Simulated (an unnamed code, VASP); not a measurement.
## One calculation of HgSe, two programs

```
CELL_PARAMETERS angstrom
0.00000 2.90461 2.90461
2.90461 0.00000 2.90461
2.90461 2.90461 0.00000
ATOMIC_POSITIONS crystal
Hg 0.00000 0.00000 0.00000
Se 0.50000 0.50000 0.50000
```

Measurements of this composition are mostly on another form, of space group No. 216.

Alike in both runs: task single point; functional LDA; k mesh 16 × 16 × 16; occupations gaussian, width 0.15 eV; no spin polarisation.

|  | VASP | unnamed code |
| --- | --- | --- |
| version | VASP 6.6.1 | unnamed code |
| potentials or method | VASP PAW LDA potentials, release 64 (Hg, Se) | scalar-relativistic, plane waves, PAW |
| plane-wave cutoff (eV) | 520 | 420 |
| valence electrons in the cell | 18 | 36 |

```csv
,VASP,unnamed code,unnamed code less VASP
gap on the k mesh at the Fermi level (eV),none,none,-
pressure (GPa),-5.9,-6.3,-0.45
```

A gap of «none» marks a metal or a gap that the smearing closes. The two sets of potentials don't hold the same shells in valence.

Spin-orbit coupling is left out, which matters for the levels of Hg.
